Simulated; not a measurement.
ZrPRu under changes of volume

One of the cells (15.237 Å³/atom); the others are scaled copies at fixed shape and fractional positions:

```
Ru Zr P
1.0
     6.45438    0.00000    0.00000
    -3.22719    5.58966    0.00000
     0.00000    0.00000    3.80105
Ru Zr P
3 3 3
Cartesian
  -0.7887 1.3661 1.9005
  1.5774 0.0000 1.9005
  2.4385 4.2236 1.9005
  -1.8849 3.2648 0.0000
  3.7698 0.0000 0.0000
  1.3423 2.3249 0.0000
  0.0000 0.0000 0.0000
  0.0000 3.7264 1.9005
  3.2272 1.8632 1.9005
```

The cell is a database's computed one.

- Program: an electronic-structure code
- Functional: PBEsol
- Potentials or basis: built-in PAW
- Cutoff: 420 eV (not typed: the program's choice for these potentials)
- k mesh: 5 × 5 × 7
- Occupations: fermi-dirac, width 0.05 eV
- Spin: no spin polarisation

```csv
volume (Å³/atom),energy over the lowest point (meV/atom),pressure (GPa),largest force (eV/Å)
14.323,?,?,?
14.628,4.00,4.6,0.029
14.932,0.00,-0.3,0.018
15.237,4.90,-4.7,0.059
15.542,17.74,-8.7,0.096
15.847,37.67,-12.2,0.128
16.151,63.94,-15.3,0.157
```

Task: What does the run at 14.323 Å³/atom give?

Result: Energy over the lowest point 17.93 meV/atom; pressure 10.2 GPa; largest force 0.082 eV/Å.

Worked out: A Birch-Murnaghan fit of order 3 (a polynomial in V^(-2/3)) to the other rows has its minimum at 14.91 Å³/atom with B0 = V·E''(V) = 230 GPa and B' = 4.4 at fixed shape and positions, which overstates the stiffness. It gives 17.90 meV/atom at 14.323 Å³/atom, against the run's 17.93, and -dE/dV = 10.1 GPa, against 10.2.

Energies are extrapolated to zero smearing.

Caveats: the PAW data sets come from PBE, with cores solved anew for the run's functional, which leaves a small shift of forces and pressure.

Timing: 7 timed runs behind this (PBEsol single point; inputs of 9 atoms) needed 11 to 15 s of wall time each (median 12 s), on 4 threads of AMD EPYC 7571. Launch command: `dft run input.yaml --threads 4 --pin off --max-ram 11264MiB --backend cpu --events-out ev --progress --plain --runs-dir out`. The hosts were shared, so the times are rough. The program was a development build.
